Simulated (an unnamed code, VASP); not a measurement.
# ScAl2 in VASP and in the unnamed code

The input INCAR:

```
SYSTEM = ScAl2
PREC = Accurate ; ENCUT = 520
EDIFF = 1E-7 ; ISMEAR = -1
SIGMA = 0.05 ; LREAL = .False.
LASPH = .True. ; NELM = 100
ALGO = Normal ; ISIF = 2
LWAVE = .False. ; LCHARG = .True.
GGA = PE ; LELF = .True.
LVHAR = .True. ; NBANDS = 26
```

File KPOINTS:

```
regular mesh
0
Gamma
  6 6 6
  0 0 0
```

Contents of POSCAR:

```
ScAl2
1.0
    0.0000000000      3.7776526849      3.7776526849
    3.7776526849      0.0000000000      3.7776526849
    3.7776526849      3.7776526849      0.0000000000
Sc Al
2 4
Direct
    0.2500000000      0.2500000000      0.2500000000
    0.0000000000      0.0000000000      0.0000000000
    0.6250000000      0.6250000000      0.1250000000
    0.6250000000      0.1250000000      0.6250000000
    0.1250000000      0.6250000000      0.6250000000
    0.6250000000      0.6250000000      0.6250000000
```

Contents of input.yaml:

```yaml
crystal:
  lattice:
    - [0.0, 3.7776526849, 3.7776526849]
    - [3.7776526849, 0.0, 3.7776526849]
    - [3.7776526849, 3.7776526849, 0.0]
  atoms:
    - { symbol: Sc, position: [0.25, 0.25, 0.25] }
    - { symbol: Sc, position: [0.0, 0.0, 0.0] }
    - { symbol: Al, position: [0.625, 0.625, 0.125] }
    - { symbol: Al, position: [0.625, 0.125, 0.625] }
    - { symbol: Al, position: [0.125, 0.625, 0.625] }
    - { symbol: Al, position: [0.625, 0.625, 0.625] }
hamiltonian:
  xc: pbe
  pseudopotentials: { kind: paw }
kpoints:
  mp_grid: { grid: [6, 6, 6] }
scf:
  occupations: { method: fermi_dirac, width: 0.05 }
output:
  forces: true
  stress: true
  eigenvalues: true
  write_density: true
  write_potential: true
  elf: true
  volumetric_format: npy
```

The cell comes from a database or a generator and needn't be the stable form of this composition.

Alike in both runs: task single point; functional PBE; k mesh 6 × 6 × 6; occupations fermi-dirac, width 0.05 eV; no spin polarisation.

|  | VASP | unnamed code |
| --- | --- | --- |
| version | VASP 6.6.1 | unnamed code |
| potentials or method | VASP PAW PBE potentials, release 64 (Sc_sv, Al) | unnamed-code PAW |
| plane-wave cutoff (eV) | 520 | 420 |
| valence electrons in the cell | 34 | 34 |

```tsv
	VASP	unnamed code	unnamed code less VASP
gap on the k mesh at the Fermi level (eV)	none	none	-
pressure (GPa)	1.2	1.1	-0.03
```

A gap of «none» marks a metal or a gap that the smearing closes. The functional is the same, so the differences come from potentials, cutoffs and numerics.

Run times:

- unnamed code: 1.4 s of wall time on 2 threads of an Arm Neoverse V2, started by `dft run input.yaml --threads 2 --pin off --max-ram 5120MiB --backend cpu --events-out ev --progress --plain --runs-dir out`.

Each run was timed once on a shared host, so it is rough. A time includes anything else that the run computed. The unnamed code was a development build.
